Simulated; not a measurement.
ZrO₂: how the free axis answers a strain

ZrO₂, I4_1/amd, a = 4.031 Å, c = 10.760 Å. This isn't the usual stable structure of the compound. The program: PBE, PAW, 420 eV, Γ-centred 6×6×2 mesh on 12 atoms, Gaussian smearing 0.02 eV; no spin polarisation. Series: biaxial strain in the a-b plane, c and atoms relaxed; x is the strain in per cent. y is the change of c in per cent of 10.760 Å.

```tsv
x (%)	y (%)
-4.5	6.34
-3.0	4.11
-1.5	1.99
0.0	0.00
1.5	-1.82
3.0	-3.44
4.5	?
```

Task: Fit y = c1 x + c2 x² to the other rows, say what c1 measures, and predict the missing y.

Result: Least squares on the rows shown. y = −1.257 x + 0.03485 x². With no stress along c, c1 = −2C13/C33 = -1.257. At x = 4.5 the fit asked for gives -4.95 %. The run gave -4.87 %, so the fit is 0.08 % too low, 0.71 % of the span of the series, against an rms of 0.02 % on the fitted rows. The row lies outside the fitted range. With a term in x³ added, a fit to the same known rows predicts -4.83 %, a smaller miss on the other side.

Time and hardware: 14 of the runs behind this (inputs of 12 atoms) took 10 s to 1.9 min of wall time each (median 70 s), on one thread of Arm Neoverse V2 or Intel Xeon Platinum 8488C (Sapphire Rapids). The hosts were shared, so the times are rough. The program was a development build.
